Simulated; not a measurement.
## Na₂WO₄, one structure, two calculations

Cell: a computed structure from the Materials Project (it need not be an observed phase), ions relaxed with PBE at fixed cell.

Space group Fd-3m:1 (No. 227); a = 9.0749 Å.

| site | Wyckoff | site symmetry | x | y | z |
| --- | --- | --- | --- | --- | --- |
| Na | 16d | .-3m | 0.1250 | 0.3750 | 0.8750 |
| W | 8a | -43m | 0.7500 | 0.7500 | 0.2500 |
| O | 32e | .3m | 0.8641 | 0.6359 | 0.1359 |

One atom of each set is listed; the run and its k-mesh use a cell of 14 atoms with edges of 6.42, 6.42, 6.42 Å.

First run. Method: Kohn–Sham DFT, PBE, plane waves and PAW, scalar-relativistic, 420 eV cutoff, Γ-centred 4×4×4 k-points, Fermi–Dirac smearing 0.02 eV.

| site | V_zz (10²¹ V/m²) | η |
| --- | --- | --- |
| Na | 0.94 | 0.00 |
| O | 2.10 | 0.00 |

Second run. The same atoms and settings, except that the functional is r2SCAN and the cutoff is 500 eV.

(1) Given the first result, estimate the second.

Answers

(1) 

```tsv
site	V_zz	η	change of V_zz
Na	0.94	0.00	0.00
O	2.28	0.00	+0.18
```

The largest change of V_zz is on O, from 2.10 to 2.28. In per cent, |V_zz| changes by 0 on Na, +9 on O (all sites that start above 0.5). Sites without a gradient aren't listed.

Without spin–orbit coupling the gradients at and beside W can be off by some per cent, at some sites by more.
For the second run: The largest force is 0.5 eV/Å, so the atoms aren't at the calculated equilibrium and relaxing them would move these values.

Of two timed runs behind this (inputs of 14 atoms), the shorter needed 6.4 s of wall time and the longer 8.1 s, on one thread of AMD EPYC 9R45 (Zen 5). Launch command: `dft run input.yaml --threads 1 --pin off --max-ram 2560MiB --backend cpu --events-out ev --progress --plain --runs-dir out`. The hosts were shared, and the program was a development build.
